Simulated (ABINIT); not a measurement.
TePd:

```xyz
4
Lattice="4.1521 0.0000 0.0000 -2.0760 3.5958 0.0000 0.0000 0.0000 5.6719" Properties=species:S:1:pos:R:3 pbc="T T T"
Te    2.0761    1.1986    4.2539
Te    0.0000    2.3972    1.4180
Pd    0.0000    0.0000    2.8359
Pd    0.0000    0.0000    0.0000
```

Base run:

```yaml
Program: ABINIT 10.8.3 (patched build)
Functional: PBE
Potentials_or_basis: JTH PAW PBE v2.0
Cutoff: 626 eV
k_mesh: 7 × 7 × 5
Occupations: fermi-dirac, width 0.05 eV
Spin: no spin polarisation
```

Its results: band gap on the k mesh none (metal or under the smearing width); pressure 5.6 GPa.

**Question.** The run is repeated on the same cell with these changes: functional from PBE to PBEsol; k mesh from 7 × 7 × 5 to 3 × 3 × 2. What comes out?

**Answer.** Band gap on the k mesh none (metal or under the smearing width); pressure 0.6 GPa.

Several settings changed at once, so the effect can't be laid on one alone.

Caveats: some runs use coarse meshes; spin-orbit coupling is left out, which moves the levels of the heavy elements (some runs); the PAW data sets were made with another functional, which shifts forces and pressure a little (some runs).

Wall-clock times with 4 atoms in the input: PBEsol single point, 41 s; PBE band structure, 5 min. They ran on one thread of Intel Xeon 6975P-C (Granite Rapids). Launch command: `abinit run.abi > log 2>&1`. Each time covers all that its run computed. The hosts were shared with other jobs, which can slow a run.
